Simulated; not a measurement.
**Trial structures of ZnGeO3**

ZnGeO3 was placed in 8 structures, taken from a database of computed structures, borrowed from other compounds or built from prototypes, and relaxed with PBEsol and then r2SCAN+rVV10, symmetry kept. Energies are static, from a final single point; gaps are the least over its mesh and special points. Computed values for non-magnetic cells; some structures come from databases, others from prototypes and may be hypothetical.

```json
{"start": "LiNbO3 type", "ends in": "R3c", "volume (Å³/atom)": "9.41", "energy, r2SCAN+rVV10 (meV/atom)": "59", "gap, r2SCAN+rVV10 (eV)": "2.52", "shaken (PBEsol)": "not tested"}
{"start": "KVCl3 type (No. 194)", "ends in": "P6_3/mmc", "volume (Å³/atom)": "10.76", "energy, r2SCAN+rVV10 (meV/atom)": "823", "gap, r2SCAN+rVV10 (eV)": "metal", "shaken (PBEsol)": "not tested"}
{"start": "ilmenite", "ends in": "R-3", "volume (Å³/atom)": "9.78", "energy, r2SCAN+rVV10 (meV/atom)": "0", "gap, r2SCAN+rVV10 (eV)": "3.24", "shaken (PBEsol)": "not tested"}
{"start": "CoNiO3 type (No. 2)", "ends in": "R-3", "volume (Å³/atom)": "9.78", "energy, r2SCAN+rVV10 (meV/atom)": "0", "gap, r2SCAN+rVV10 (eV)": "3.24", "shaken (PBEsol)": "not tested"}
{"start": "cubic perovskite", "ends in": "Pm-3m", "volume (Å³/atom)": "9.82", "energy, r2SCAN+rVV10 (meV/atom)": "567", "gap, r2SCAN+rVV10 (eV)": "0.01", "shaken (PBEsol)": "falls 276 meV"}
{"start": "database cell R-3 (10 atoms)", "ends in": "R-3", "volume (Å³/atom)": "9.78", "energy, r2SCAN+rVV10 (meV/atom)": "0", "gap, r2SCAN+rVV10 (eV)": "3.24", "shaken (PBEsol)": "not tested"}
{"start": "SrTiO3 type (No. 140)", "ends in": "I4/mcm", "volume (Å³/atom)": "9.47", "energy, r2SCAN+rVV10 (meV/atom)": "267", "gap, r2SCAN+rVV10 (eV)": "2.27", "shaken (PBEsol)": "not tested"}
{"start": "NaNbO3 type (No. 161)", "ends in": "R3c", "volume (Å³/atom)": "9.41", "energy, r2SCAN+rVV10 (meV/atom)": "59", "gap, r2SCAN+rVV10 (eV)": "2.52", "shaken (PBEsol)": "not tested"}
```
Energies count from the lowest cell; the last column tells what a randomly displaced small cell does when relaxed without symmetry, which tests only the distortions that fit it.

Of the symmetric cells the lowest is the one started from database cell R-3 (10 atoms), which ends in R-3 (No. 148), 59 meV an atom below the next (NaNbO3 type (No. 161)). Other structures, not tried here, could lie lower.

The start from ilmenite, CoNiO3 type (No. 2) relaxes into the same structure as database cell R-3 (10 atoms). The start from LiNbO3 type relaxes into the same structure as NaNbO3 type (No. 161). The falls are PBEsol's, in meV an atom on the shaken cell's own mesh; a cell that falls isn't a minimum, and its place in the table may change once it distorts.

The cells in order of energy (the first three):
- database cell R-3 (10 atoms): R-3, 9.78 Å³ an atom. Zn has 6 O at 1.99–2.28 Å; Ge has 6 O at 1.87–1.93 Å; O has 2 Ge at 1.87–1.93 Å and 2 Zn at 1.99–2.28 Å.
- NaNbO3 type (No. 161): R3c, 9.41 Å³ an atom. Zn has 6 O at 1.97–2.28 Å; Ge has 6 O at 1.87–1.94 Å; O has 2 Ge at 1.87–1.94 Å and 2 Zn at 1.97–2.28 Å.
- SrTiO3 type (No. 140): I4/mcm, 9.47 Å³ an atom. Around Zn lie 4 O at 2.18 Å; around Ge lie 6 O at 1.79–1.91 Å; around O lie 2 Ge at 1.91 Å and 2 Zn at 2.18 Å; around O lie 2 Ge at 1.79 Å.

The lowest symmetric cell:
```
CELL_PARAMETERS angstrom
2.47855 1.43099 4.59494
-2.47855 1.43099 4.59494
0.00000 -2.86198 4.59494
ATOMIC_POSITIONS crystal
Zn 0.63283 0.63283 0.63283
Zn 0.36717 0.36717 0.36717
Ge 0.84392 0.84392 0.84392
Ge 0.15608 0.15608 0.15608
O 0.56139 0.95317 0.21517
O 0.95317 0.21517 0.56139
O 0.21517 0.56139 0.95317
O 0.43861 0.04683 0.78483
O 0.78483 0.43861 0.04683
O 0.04683 0.78483 0.43861
```

Spin-orbit coupling is left out.

Wall times with 5 to 10 atoms in the input: r2SCAN+rVV10 single point (8 runs), 6.2 to 70 s each; PBEsol relaxation (9 runs), 9.7 s to 4.8 min each; r2SCAN+rVV10 relaxation (8 runs), 13 s to 2.7 min each. They ran on 2 to 4 threads of various AMD EPYC, Arm Neoverse and Intel Xeon processors. Launch command of the longest: `dft run input.yaml --threads 2 --pin off --max-ram 2211MiB --backend cpu --events-out ev --progress --plain --runs-dir out`. The times give a sense of scale, and aren't a controlled comparison. The hosts were shared, and the program was a development build.
